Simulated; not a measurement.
Crystal: ZnSiP2.

```xyz
8
Lattice="-2.6867 2.6867 5.2300 2.6867 -2.6867 5.2300 2.6867 2.6867 -5.2300" Properties=species:S:1:pos:R:3 pbc="T T T"
Zn    0.0000    2.6867    2.6150
Zn    0.0000    0.0000    0.0000
P     1.3434   -1.2504    3.9225
P     1.3434    3.9371   -1.3075
P     1.2504    1.3434    6.5375
P     1.4363    1.3434    1.3075
Si    2.6867    0.0000    2.6150
Si    0.0000    0.0000    5.2300
```

The cell is a database's computed one.

Base run:

```yaml
Program: an electronic-structure code
Functional: PBEsol
Potentials_or_basis: built-in PAW
Cutoff: 420 eV
Density_cutoff: 1680 eV
k_mesh: 6 × 6 × 6
Occupations: fixed
Spin: no spin polarisation
```

Its results: band gap on the k mesh 1.19 eV, direct; pressure -0.7 GPa; largest force 0.161 eV/Å.

After a change of settings the same cell gave: band gap on the k mesh 1.56 eV, direct; pressure 0.2 GPa; largest force 0.039 eV/Å. Which change was it?
A. functional from PBEsol to r2SCAN; cutoff from 420 eV to 500 eV; density cutoff from 1680 eV to 2000 eV; level from pbesol to r2scan
B. functional from PBEsol to LDA; level from pbesol to lda
C. k mesh from 6 × 6 × 6 to 5 × 5 × 5; occupations from fixed to fermi-dirac, width 0.05 eV; potential files from those of the base run to others of the same set

A.

Caveats: the PAW data sets come from PBE, with cores solved anew for the run's functional, which leaves a small shift of forces and pressure.

Not every run made on this cell is shown here.

Timing: 6 timed runs behind this (inputs of 8 atoms) needed 7.7 s to 2.3 min of wall time each (median 15 s), on 2 to 4 threads of AMD EPYC 7R13 (Zen 3) or Arm Neoverse V1, plus one NVIDIA H100 GPU for 2 of the runs. Of these: LDA band structure, 7.9 s on 2 threads; r2SCAN band structure, 15 s on 2 threads. The times give a sense of scale, and aren't a controlled comparison. The hosts were shared, and the program was a development build.
